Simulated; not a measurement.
## InGaP2: the effect of functional

The system is InGaP2.

```
In Ga P
1.0
     1.99997    1.15468    6.54468
    -1.99997    1.15468    6.54468
     0.00000   -2.30937    6.54468
In Ga P
1 1 2
Direct
  0.49975 0.49975 0.49975
  0.99978 0.99978 0.99978
  0.37004 0.37004 0.37004
  0.88043 0.88043 0.88043
```

The cell comes from a database or a generator and needn't be the stable form of this composition.

The cell isn't the ideal one: volume scaled by 0.96.

Alike in all runs:

```yaml
Program: an electronic-structure code
Task: single point
Potentials_or_basis: all-electron LAPW, scalar-relativistic
Cutoff: 259 eV (chosen from the basis error)
Basis_error_allowed: 0.002 eV/atom
k_mesh: 8 × 8 × 8
Occupations: fermi-dirac, width 0.05 eV
Spin: no spin polarisation
```

```tsv
functional	gap on the mesh (eV)	pressure (GPa)	largest force (eV/Å)
LDA	0.58	-1.8	0.07
PBEsol	?	?	?
r2SCAN	1.18	1.1	0.10
```

What does the run with functional PBEsol give?

gap on the mesh 0.70 eV; pressure 0.2 GPa; largest force 0.10 eV/Å.

Caveats: spin-orbit coupling is left out, which moves the levels of the heavy elements.

A k mesh can miss the band edges.

Wall time of the runs with 4 atoms in the input: PBEsol single point, 47 s; LDA single point, 52 s; r2SCAN single point, 56 s. They ran on 2 threads of Intel Xeon at 2.7 GHz. The times give a sense of scale, and aren't a controlled comparison. The hosts were shared, so the times are rough. The program was a development build.
